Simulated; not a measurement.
The system is BaAs2Ru2.

```
CELL_PARAMETERS angstrom
-2.08560 2.08560 6.21246
2.08560 -2.08560 6.21246
2.08560 2.08560 -6.21246
ATOMIC_POSITIONS crystal
Ba 0.00000 0.00000 0.00000
Ru 0.25000 0.75000 0.50000
Ru 0.75000 0.25000 0.50000
As 0.34863 0.34863 0.00000
As 0.65137 0.65137 0.00000
```

The cell is a database's computed one.

| Quantity | Value |
| --- | --- |
| Program | unnamed code |
| Task | relaxation of cell and atoms |
| Functional | LDA |
| Potentials or basis | built-in PAW |
| Cutoff | 420 eV (not typed: the program's choice for these potentials) |
| k mesh | 9 × 9 × 9 |
| Occupations | fermi-dirac, width 0.05 eV |
| Spin | no spin polarisation |

At the start: volume 21.62 Å³/atom.

Question: Where does the relaxation end?

Answer: It ends after 6 steps and the volume is 20.19 Å³/atom (-6.6 %); space group I4/mmm (No. 139, to 0.05 Å).

Step by step:
```tsv
step	energy change (eV)	largest force (eV/Å)	volume (Å³)
1	0.0000	0.1685	108.09
2	-0.0822	0.2197	97.91
3	-0.1212	0.0540	101.57
4	-0.1229	0.0239	101.15
5	-0.1234	0.0000	100.94
6	-0.1226	0.0002	100.94
```

Final structure:
```
Ba Ru As
1.0
    -2.05677    2.05677    5.96509
     2.05677   -2.05677    5.96509
     2.05677    2.05677   -5.96509
Ba Ru As
1 2 2
Direct
  0.00000 0.00000 0.00000
  0.25000 0.75000 0.50000
  0.75000 0.25000 0.50000
  0.35250 0.35250 0.00000
  0.64750 0.64750 0.00000
```

Caveat: the plane-wave basis is chosen anew once the cell has moved, so the energies of steps on either side of that aren't comparable; the PAW data sets come from PBE, with cores solved anew for the run's functional, which leaves a small shift of forces and pressure.

The LDA cell relaxation behind this (5 atoms in its input) needed 17 s on 2 threads of AMD EPYC 9R45 (Zen 5), with a peak memory of 0.65 GiB. Command: `dft run input.yaml --threads 2 --pin off --max-ram 5632MiB --backend cpu --events-out ev --progress --plain --runs-dir out`. The host was shared, so the time is rough. The program was a development build.
